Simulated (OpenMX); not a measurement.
# TlBr (Pm-3m) in OpenMX: notebook

The runs below take TlBr through band structure, single point, equation of state, with LDA.

All numbers are computed with OpenMX 3.8.5; they aren't measurements. Logs are shortened: lines on timing, memory, paths and dates and some standing lists are left out, and cuts for length are marked.

## (1) Starting point

The structure is cubic, space group Pm-3m (No. 221). Conventional cell: a = 3.980 Å, b = 3.980 Å, c = 3.980 Å, α = 90.00°, β = 90.00°, γ = 90.00°. Around Tl (site symmetry m-3m) lie 8 Br at 3.45 Å. Around Br (site symmetry m-3m) lie 8 Tl at 3.45 Å.

## (2) Band structure, LDA

Contents of TlBr.dat:

```
System.CurrrentDirectory             ./
System.Name                          TlBr
DATA.PATH                            ./DFT_DATA13
level.of.stdout                      1
level.of.fileout                     0
Species.Number                       2
<Definition.of.Atomic.Species
  Tl  Tl8.0-s3p2d2f1         Tl_CA13
  Br  Br7.0-s3p2d2           Br_CA13
Definition.of.Atomic.Species>

Atoms.Number                         2
Atoms.SpeciesAndCoordinates.Unit     FRAC
<Atoms.SpeciesAndCoordinates
    1  Tl    0.0000000000    0.0000000000    0.0000000000   9.500  9.500
    2  Br    0.5000000000    0.5000000000    0.5000000000   3.500  3.500
Atoms.SpeciesAndCoordinates>

Atoms.UnitVectors.Unit               Ang
<Atoms.UnitVectors
     3.9800000000    0.0000000000    0.0000000000
     0.0000000000    3.9800000000    0.0000000000
     0.0000000000    0.0000000000    3.9800000000
Atoms.UnitVectors>

scf.XcType                           LDA
scf.SpinPolarization                 off
scf.ElectronicTemperature            580.226
scf.energycutoff                     500.0
scf.maxIter                          100
scf.EigenvalueSolver                 band
scf.Kgrid                            7 7 7
scf.Mixing.Type                      rmm-diisk
scf.Init.Mixing.Weight               0.05
scf.Min.Mixing.Weight                0.001
scf.Max.Mixing.Weight                0.3
scf.Mixing.History                   25
scf.Mixing.StartPulay                8
scf.criterion                        1.0e-8
scf.stress.tensor                    on
MD.Type                              nomd
Band.dispersion                      on
Band.Nkpath                          6
<Band.kpath
   16   0.000000  0.000000  0.000000    0.000000  0.500000  0.000000  G X
   16   0.000000  0.500000  0.000000    0.500000  0.500000  0.000000  X M
   22   0.500000  0.500000  0.000000    0.000000  0.000000  0.000000  M G
   27   0.000000  0.000000  0.000000    0.500000  0.500000  0.500000  G R
   22   0.500000  0.500000  0.500000    0.000000  0.500000  0.000000  R X
   16   0.500000  0.500000  0.000000    0.500000  0.500000  0.500000  M R
Band.kpath>
```

Potentials or basis: OpenMX 2013 LDA set, Tl8.0-s3p2d2f1, Br7.0-s3p2d2, grid cutoff 500 Ry.

Command:

```console
$ openmx TlBr.dat -nt 1 > TlBr.std
```

TlBr.out:

```text
Required cutoff energy (Ryd) for 3D-grids = 500.0000
      Used cutoff energy (Ryd) for 3D-grids = 508.7723, 508.7723, 508.7723
  Num. of grids of a-, b-, and c-axes = 54, 54, 54

  Num.Grid1.    54
  Num.Grid2.    54
  Num.Grid3.    54

  Cell_Volume =    425.447252670959 (Bohr^3)
  GridVol     =      0.002701869968 (Bohr^3)
  Cell vectors (bohr) of the grid cell (gtv)
    gtv_a =  0.139279804343,  0.000000000000,  0.000000000000
    gtv_b =  0.000000000000,  0.139279804343,  0.000000000000
    gtv_c =  0.000000000000,  0.000000000000,  0.139279804343
    |gtv_a| =  0.139279804343
    |gtv_b| =  0.139279804343
    |gtv_c| =  0.139279804343

***********************************************************

***********************************************************
                  SCF history at MD= 1
***********************************************************

   SCF=   1  NormRD=  1.000000000000  Uele= -26.293015735369
   SCF=   2  NormRD=  0.594147899569  Uele= -26.334425429913
   SCF=   3  NormRD=  0.510061462971  Uele= -26.383118464962
   SCF=   4  NormRD=  0.256287186633  Uele= -26.544884988125
   SCF=   5  NormRD=  0.159895767599  Uele= -26.627020965009
   SCF=   6  NormRD=  0.112700460607  Uele= -26.668134461647
   SCF=   7  NormRD=  0.080856916083  Uele= -26.689581073920
   SCF=   8  NormRD=  0.057676117615  Uele= -26.701210920223
   SCF=   9  NormRD=  0.005757036897  Uele= -26.715975646560
   SCF=  10  NormRD=  0.000868327216  Uele= -26.716806012912
   SCF=  11  NormRD=  0.000120127885  Uele= -26.716930040620
   SCF=  12  NormRD=  0.000005966843  Uele= -26.716848620398
   SCF=  13  NormRD=  0.000000159721  Uele= -26.716846927391
   SCF=  14  NormRD=  0.000000005333  Uele= -26.716846857307
   SCF=  15  NormRD=  0.000000000090  Uele= -26.716846865738

***********************************************************
        Total energy (Hartree) at MD = 1
***********************************************************

  Uele.        -26.716846865738

  Ukin.         53.098050970554
  UH0.       -1136.561296615549
  UH1.           0.007367744438
  Una.         -37.176482670945
  Unl.         -21.097740423924
  Uxc0.        -10.780235242029
  Uxc1.        -10.780235242029
  Ucore.      1011.989917983584
  Uhub.          0.000000000000
  Ucs.           0.000000000000
  Uzs.           0.000000000000
  Uzo.           0.000000000000
  Uef.           0.000000000000
  UvdW           0.000000000000
  Utot.       -151.300653495900

  Note:
[... 19 lines left out ...]
  (see also PRB 72, 045121(2005) for the energy contributions)

  Chemical potential (Hartree)      -0.190472602844

***********************************************************
           Eigenvalues (Hartree) of SCF KS-eq.
***********************************************************

   Chemical Potential (Hatree) =  -0.19047260284424
   Number of States            =  25.99999999999997
   Eigenvalues
              Up-spin           Down-spin

   kloop=0
   k1=  -0.42857 k2=  -0.42857 k3=  -0.42857

    1   -2.82223405864626  -2.82223405864626
    2   -2.82223329528965  -2.82223329528965
    3   -2.82223328388896  -2.82223328388896
    4   -0.71121239833947  -0.71121239833947
    5   -0.59212398952868  -0.59212398952868
    6   -0.59212398103127  -0.59212398103127
[... 11 lines left out ...]
   18    0.23187351803067   0.23187351803067
   19    0.23187387076882   0.23187387076882
   [... 26 higher levels ...]

   kloop=1
   k1=  -0.42857 k2=  -0.42857 k3=  -0.28571

    1   -2.82223476889745  -2.82223476889745
    2   -2.82223469482886  -2.82223469482886
    3   -2.82223065836989  -2.82223065836989
    4   -0.71353227917198  -0.71353227917198
    5   -0.59131613825300  -0.59131613825300
    6   -0.59099275102161  -0.59099275102161
[... 11 lines left out ...]
   18    0.20905020037960   0.20905020037960
   19    0.21507677695225   0.21507677695225
   [... 26 higher levels ...]

   [... 169 further k-points ...]

   kloop=171
   k1=   0.00000 k2=  -0.00000 k3=   0.00000

    1   -2.82223380287592  -2.82223380287592
    2   -2.82223378759178  -2.82223378759178
    3   -2.82223378505184  -2.82223378505184
    4   -0.73006728018842  -0.73006728018842
    5   -0.59388346233898  -0.59388346233898
    6   -0.59388344770399  -0.59388344770399
[... 11 lines left out ...]
   18    0.03879413612739   0.03879413612739
   19    0.20320535742822   0.20320535742822
   [... 26 higher levels ...]

***********************************************************
                   Mulliken populations
***********************************************************

  Total spin moment (muB)   0.000000000

                    Up spin      Down spin     Sum           Diff
      1   Tl      9.432922265  9.432922265  18.865844530   0.000000000
      2   Br      3.567077735  3.567077735   7.134155470   0.000000000

 Sum of MulP: up   =    13.00000 down          =    13.00000
              total=    26.00000 ideal(neutral)=    26.00000

  Decomposed Mulliken populations

    1   Tl          Up spin      Down spin     Sum           Diff
            multiple
  s           0    0.944202521  0.944202521   1.888405042   0.000000000
   sum over m      0.944202521  0.944202521   1.888405042   0.000000000
  s           1    0.004686044  0.004686044   0.009372089   0.000000000
   sum over m      0.004686044  0.004686044   0.009372089   0.000000000
  s           2    0.000585803  0.000585803   0.001171606   0.000000000
   sum over m      0.000585803  0.000585803   0.001171606   0.000000000
   sum over m+mul  0.949474368  0.949474368   1.898948737   0.000000000
  px          0    0.998928168  0.998928168   1.997856337   0.000000000
  py          0    0.998928169  0.998928169   1.997856339   0.000000000
  pz          0    0.998928172  0.998928172   1.997856343   0.000000000
   sum over m      2.996784509  2.996784509   5.993569019   0.000000000
  px          1    0.122926231  0.122926231   0.245852462   0.000000000
  py          1    0.122926802  0.122926802   0.245853603   0.000000000
  pz          1    0.122926744  0.122926744   0.245853487   0.000000000
   sum over m      0.368779776  0.368779776   0.737559552   0.000000000
   sum over m+mul  3.365564285  3.365564285   6.731128571   0.000000000
  d3z^2-r^2   0    0.997314597  0.997314597   1.994629195   0.000000000
  dx^2-y^2    0    0.997314618  0.997314618   1.994629236   0.000000000
  dxy         0    0.999160885  0.999160885   1.998321769   0.000000000
  dxz         0    0.999160887  0.999160887   1.998321773   0.000000000
  dyz         0    0.999160891  0.999160891   1.998321782   0.000000000
   sum over m      4.992111878  4.992111878   9.984223755   0.000000000
  d3z^2-r^2   1    0.003755076  0.003755076   0.007510151   0.000000000
  dx^2-y^2    1    0.003755081  0.003755081   0.007510161   0.000000000
  dxy         1    0.023901055  0.023901055   0.047802110   0.000000000
  dxz         1    0.023901086  0.023901086   0.047802171   0.000000000
  dyz         1    0.023901157  0.023901157   0.047802314   0.000000000
   sum over m      0.079213454  0.079213454   0.158426908   0.000000000
   sum over m+mul  5.071325332  5.071325332  10.142650664   0.000000000
  f5z^2-3r^2  0    0.006557467  0.006557467   0.013114933   0.000000000
  f5xz^2-xr^2 0    0.003689426  0.003689426   0.007378853   0.000000000
  f5yz^2-yr^2 0    0.003689405  0.003689405   0.007378810   0.000000000
  fzx^2-zy^2  0    0.001968601  0.001968601   0.003937202   0.000000000
  fxyz        0    0.020980014  0.020980014   0.041960029   0.000000000
  fx^3-3*xy^2 0    0.004836683  0.004836683   0.009673366   0.000000000
  f3yx^2-y^3  0    0.004836683  0.004836683   0.009673367   0.000000000
   sum over m      0.046558280  0.046558280   0.093116560   0.000000000
   sum over m+mul  0.046558280  0.046558280   0.093116560   0.000000000

    2   Br          Up spin      Down spin     Sum           Diff
            multiple
  s           0    0.981057413  0.981057413   1.962114826   0.000000000
   sum over m      0.981057413  0.981057413   1.962114826   0.000000000
  s           1   -0.006479809 -0.006479809  -0.012959618   0.000000000
   sum over m     -0.006479809 -0.006479809  -0.012959618   0.000000000
  s           2   -0.000758588 -0.000758588  -0.001517176   0.000000000
   sum over m     -0.000758588 -0.000758588  -0.001517176   0.000000000
   sum over m+mul  0.973819016  0.973819016   1.947638032   0.000000000
  px          0    0.853992239  0.853992239   1.707984477   0.000000000
  py          0    0.853992081  0.853992081   1.707984163   0.000000000
  pz          0    0.853992063  0.853992063   1.707984125   0.000000000
   sum over m      2.561976383  2.561976383   5.123952765   0.000000000
  px          1    0.002038057  0.002038057   0.004076113   0.000000000
  py          1    0.002038042  0.002038042   0.004076083   0.000000000
  pz          1    0.002038029  0.002038029   0.004076058   0.000000000
   sum over m      0.006114127  0.006114127   0.012228254   0.000000000
   sum over m+mul  2.568090510  2.568090510   5.136181020   0.000000000
  d3z^2-r^2   0    0.002290724  0.002290724   0.004581447   0.000000000
  dx^2-y^2    0    0.002290725  0.002290725   0.004581451   0.000000000
  dxy         0    0.005378125  0.005378125   0.010756250   0.000000000
  dxz         0    0.005378123  0.005378123   0.010756246   0.000000000
  dyz         0    0.005378162  0.005378162   0.010756325   0.000000000
   sum over m      0.020715859  0.020715859   0.041431718   0.000000000
  d3z^2-r^2   1   -0.000616696 -0.000616696  -0.001233392   0.000000000
  dx^2-y^2    1   -0.000616689 -0.000616689  -0.001233379   0.000000000
  dxy         1    0.001895246  0.001895246   0.003790492   0.000000000
  dxz         1    0.001895234  0.001895234   0.003790468   0.000000000
  dyz         1    0.001895255  0.001895255   0.003790510   0.000000000
   sum over m      0.004452350  0.004452350   0.008904699   0.000000000
   sum over m+mul  0.025168209  0.025168209   0.050336417   0.000000000

***********************************************************
       xyz-coordinates (Ang) and forces (Hartree/Bohr)
***********************************************************

<coordinates.forces
  2
    1    Tl     0.00000   0.00000   0.00000  -0.000000000009  0.000000000000 -0.000000000000
    2    Br     1.99000   1.99000   1.99000   0.000000000007 -0.000000000000  0.000000000000
coordinates.forces>

***********************************************************
       Fractional coordinates of the final structure
***********************************************************

     1     Tl     0.00000000000000   0.00000000000000   0.00000000000000
     2     Br     0.50000000000000   0.50000000000000   0.50000000000000
```

Wall time 1.8 min (1 thread of Arm Neoverse V2, shared host); peak memory 1.5 GiB.

Results:

```yaml
Free_energy: -4117.1005 eV
Pressure: -2.3 GPa
Band_gap_along_the_path: 1.63 eV, direct
Mulliken_charges: Tl +0.13; Br -0.13 e
```

Levels at the corners of the path, in eV from the valence-band top:
| point | band 11 | band 12 | band 13 | band 14 | band 15 | band 16 |
| --- | --- | --- | --- | --- | --- | --- |
| Γ | -1.30 | -1.30 | -1.30 | 6.91 | 6.91 | 7.13 |
| X | -0.78 | -0.78 | 0.00 | 1.63 | 5.61 | 5.61 |
| M | -2.97 | -2.97 | -0.69 | 4.75 | 4.75 | 7.43 |
| Γ | -1.30 | -1.30 | -1.30 | 6.91 | 6.91 | 7.13 |
| R | -1.92 | -1.92 | -1.92 | 1.95 | 1.95 | 1.95 |
| X|M | -0.78 | -0.78 | 0.00 | 1.63 | 5.61 | 5.61 |
| R | -1.92 | -1.92 | -1.92 | 1.95 | 1.95 | 1.95 |

Caveat: Mulliken charges move with the basis; spin-orbit coupling is left out, which moves the levels of the heavy elements; the basis of atomic orbitals isn't converged, which shifts pressures, moduli and gaps.

[end of part 1 of 2]
